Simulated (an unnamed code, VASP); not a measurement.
## AlP in VASP and in the unnamed code

```
CELL_PARAMETERS angstrom
0.00000 2.74355 2.74355
2.74355 0.00000 2.74355
2.74355 2.74355 0.00000
ATOMIC_POSITIONS crystal
P 0.75000 0.75000 0.75000
Al 0.00000 0.00000 0.00000
```

Change from the starting cell: volume scaled by 1.02.

Alike in both runs: task single point; functional PBEsol; k mesh 8 × 8 × 8; occupations fermi-dirac, width 0.05 eV; no spin polarisation.

```csv
,VASP,unnamed code
version,VASP 6.6.1,unnamed code
potentials or method,"VASP PAW PBE potentials, release 64 (P, Al)",unnamed-code PAW
plane-wave cutoff (eV),520,420
valence electrons in the cell,8,8
```

VASP gave:

* gap on the k mesh at the Fermi level (eV): 1.47
* least direct gap on the mesh (eV): 3.08
* pressure (GPa): -0.7

Problem. Which values does the unnamed code return?

Solution. gap on the k mesh at the Fermi level (eV): 1.47; least direct gap on the mesh (eV): 3.07; pressure (GPa): -0.8.

Caveats: the PAW data sets were made with another functional, which shifts forces and pressure a little (VASP); the PAW data sets come from PBE, with cores solved anew for the run's functional, which leaves a small shift of forces and pressure (unnamed code). A k mesh can miss the band edges.

Cost of the runs:

- unnamed code: 1 s of wall time on 2 threads of an AMD EPYC 7R43 (Zen 3), started by `dft run input.yaml --threads 2 --pin off --max-ram 5632MiB --backend cpu --events-out ev --progress --plain --runs-dir out`.

Each time is that of a single run on a host shared with other jobs, which can slow it. A time includes anything else that the run computed. The unnamed code was a development build. These times show the scale of the cost.
